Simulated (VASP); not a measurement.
Write the native input for VASP 6.6.1 that does the following.

* Task: single point
* Functional: PBE
* Potentials or basis: VASP PAW PBE potentials, release 64 (Sn_d, P)
* Cutoff: 520 eV
* k mesh: 8 × 8 × 8
* Occupations: fermi-dirac, width 0.05 eV
* Spin: no spin polarisation
* Dipole correction: no
* Further INCAR settings: ALGO = Normal; EDIFF = 1e-06; NBANDS = 16

The structure of SnP lies in POSCAR:

```
SnP
1.0
    0.0000000000      2.7606825212      2.7606825212
    2.7606825212      0.0000000000      2.7606825212
    2.7606825212      2.7606825212      0.0000000000
Sn P
1 1
Direct
    0.5000000000      0.5000000000      0.5000000000
    0.0000000000      0.0000000000      0.0000000000
```

The cell comes from a database or a generator and needn't be the stable form of this composition.

The cell isn't the ideal one: volume scaled by 0.98.

These files were run (other wordings do the same):

INCAR

```
PREC = Accurate ; ENCUT = 520
EDIFF = 1E-6 ; ISMEAR = -1
SIGMA = 0.05 ; LREAL = F
LASPH = T ; NELM = 80
ALGO = Normal ; ISIF = 2
LWAVE = F ; LCHARG = F
GGA = PE ; NBANDS = 16
```

KPOINTS

```
regular mesh
0
Gamma
  8 8 8
```

Potentials or basis: VASP PAW PBE potentials, release 64 (Sn_d, P).

Run with:

```console
$ cat potpaw_PBE.64/Sn_d/POTCAR potpaw_PBE.64/P/POTCAR > POTCAR
$ mpirun -np 1 vasp_std > vasp.out
```

Results of the run:

| Item | Value |
| --- | --- |
| Pressure | 2.9 GPa |
| Band gap on the k mesh | none (metal or under the smearing width) |

Wall time 13 s on 1 thread of Intel(R) Xeon(R) Platinum 8488C (Sapphire Rapids), on a shared host, peak memory 0.17 GiB.
